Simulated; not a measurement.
## Relaxing CaCd

Level of theory: DFT r2SCAN, scalar-relativistic, plane waves, PAW. Settings: 500 eV cutoff, 12×12×12 k-mesh, Gaussian smearing of 0.10 eV, no spin polarisation.

What was changed: uniaxial strain along a, with b, c and atoms relaxed: -2.0 %.

Input:

```yaml
crystal:
  lattice:
    - [3.7400300254, 0.0, 0.0]
    - [0.0, 3.8354389546, 0.0]
    - [0.0, 0.0, 3.8354389546]
  atoms:
    - { symbol: Ca, position: [0.0, 0.0, 0.0] }
    - { symbol: Cd, position: [0.5, 0.5, 0.5] }
basis:
  ecutwfc: 500
kpoints:
  mp_grid: { grid: [12, 12, 12] }
hamiltonian:
  xc: r2scan
scf:
  occupations: { method: gaussian, width: 0.1 }
output:
  forces: true
  stress: true
  eigenvalues: true
relax:
  adjacent_minimum: "off"
  f_tol: 0.008
  max_steps: 40
  cell: { stress_tol: 0.05, fix: [a, angles] }
```

F is the free energy. Steps run on the plane waves of an earlier cell, but the last one, and at times one on the way, on a freshly chosen basis, so a repeated geometry can differ a little in energy. The held parts of the cell keep their stress, so P needn't end at zero.

Steps:

| step | F − F(1) (eV) | largest force component (eV/Å) | V (Å³/atom) | P (GPa) |
| --- | --- | --- | --- | --- |
| 1 | 0.0000 | 0.000 | 27.509 | 0.41 |
| 2 | -0.0001 | 0.000 | 27.616 | 0.27 |
| 3 | -0.0001 | 0.000 | 27.655 | 0.22 |
| 4 | -0.0002 | 0.000 | 27.655 | 0.22 |

Relaxed structure:

```
CELL_PARAMETERS angstrom
3.74003 0.00000 0.00000
0.00000 3.84558 0.00000
0.00000 0.00000 3.84558
ATOMIC_POSITIONS crystal
Ca 0.00000 0.00000 0.00000
Cd 0.50000 0.50000 0.50000
```

It takes space group P4/mmm (No. 123, tetragonal). The conventional cell has a = 3.846 Å, b = 3.846 Å, c = 3.740 Å, α = 90.00°, β = 90.00°, γ = 90.00°. Ca (site symmetry 4/mmm) is surrounded by 8 Cd at 3.30 Å and 6 Ca at 3.74 to 3.85 Å. Cd (site symmetry 4/mmm) is surrounded by 8 Ca at 3.30 Å and 6 Cd at 3.74 to 3.85 Å.

The run converged. The run took roughly 70 core-seconds.